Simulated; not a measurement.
**RbAlH8N4: 85Rb NMR of the central transition**

Cell: a computed structure from the Materials Project (it need not be an observed phase).

```cif
data_structure
_symmetry_space_group_name_H-M 'P 1'
_symmetry_Int_Tables_number 1
_cell_length_a 7.9792
_cell_length_b 7.9792
_cell_length_c 5.1341
_cell_angle_alpha 90.000
_cell_angle_beta 90.000
_cell_angle_gamma 90.000
_cell_volume 326.88
loop_
_atom_site_label
_atom_site_type_symbol
_atom_site_fract_x
_atom_site_fract_y
_atom_site_fract_z
_atom_site_occupancy
Rb1 Rb 0.00000 0.50000 0.62404 1
Rb2 Rb 0.50000 0.00000 0.37596 1
Al3 Al 0.50000 0.50000 0.00000 1
Al4 Al 0.00000 0.00000 0.00000 1
H5 H 0.21436 0.52668 0.14058 1
H6 H 0.45972 0.32989 0.60447 1
H7 H 0.02668 0.28564 0.14058 1
H8 H 0.67011 0.45972 0.39553 1
H9 H 0.32989 0.54028 0.39553 1
H10 H 0.97332 0.71436 0.14058 1
H11 H 0.54028 0.67011 0.60447 1
H12 H 0.78564 0.47332 0.14058 1
H13 H 0.71436 0.02668 0.85942 1
H14 H 0.95972 0.82989 0.39553 1
H15 H 0.52668 0.78564 0.85942 1
H16 H 0.17011 0.95972 0.60447 1
H17 H 0.82989 0.04028 0.60447 1
H18 H 0.47332 0.21436 0.85942 1
H19 H 0.04028 0.17011 0.39553 1
H20 H 0.28564 0.97332 0.85942 1
N21 N 0.47208 0.68375 0.77313 1
N22 N 0.31625 0.47208 0.22687 1
N23 N 0.68375 0.52792 0.22687 1
N24 N 0.52792 0.31625 0.77313 1
N25 N 0.97208 0.18375 0.22687 1
N26 N 0.81625 0.97208 0.77313 1
N27 N 0.18375 0.02792 0.77313 1
N28 N 0.02792 0.81625 0.22687 1
```

Sites (sets of like atoms) are named by element and the number of their first atom in this list.

Method: Kohn–Sham DFT, r2SCAN, plane waves and PAW, scalar-relativistic, 500 eV cutoff, Γ-centred 4×4×6 k-points, Fermi–Dirac smearing 0.02 eV.

85Rb has I = 5/2 and Q = 276.0 mb (Pyykkö 2018); at 35.2 T its Larmor frequency is ν₀ = 145.2 MHz. Only the quadrupole interaction is simulated: positions count from each site's isotropic chemical shift, and J coupling is left out, as are shift anisotropy and dipolar coupling, which fast spinning averages.

Problem. Simulate the second-order pattern (fast magic-angle spinning, Gaussian broadening 0.4 kHz) of site Rb (4 N at 3.25 Å).

Solution. The calculation gives C_Q = 14.1 MHz and η = 0.00, so ν_Q = 2.12 MHz and the centre of gravity lies at -56.8 ppm (-8.24 kHz).

```
offset (kHz)  height
      -21.43       0
      -20.80       1
      -20.17       4
      -19.54       4
      -18.91       4
      -18.28       4
      -17.64       4
      -17.01       4
      -16.38       5
      -15.75       5
      -15.12       5
      -14.49       5
      -13.86       5
      -13.23      21
      -12.60      76
      -11.96      45
      -11.33      36
      -10.70      33
      -10.07      30
       -9.44      30
       -8.81      29
       -8.18      29
       -7.55      29
       -6.92      30
       -6.28      32
       -5.65      34
       -5.02      38
       -4.39      44
       -3.76      59
       -3.13     100
       -2.50      10
       -1.87       0
```

An axis of threefold or higher order runs through Rb, so V_zz lies along it and η is zero.

The largest force is 0.4 eV/Å, so the atoms aren't at the calculated equilibrium and relaxing them would move these values. Without spin–orbit coupling (the program notes it for Rb) the gradients can shift by some per cent, and by up to a factor of two, as the program warns.

Cost: a run of the calculation behind this (28 atoms in its input) took 52 s (wall time) on one thread of Intel Xeon 6975P-C (Granite Rapids). Command: `dft run input.yaml --threads 1 --pin off --max-ram 2560MiB --backend cpu --events-out ev --progress --plain --runs-dir out`. The host was shared, so the time is rough. The program was a development build.
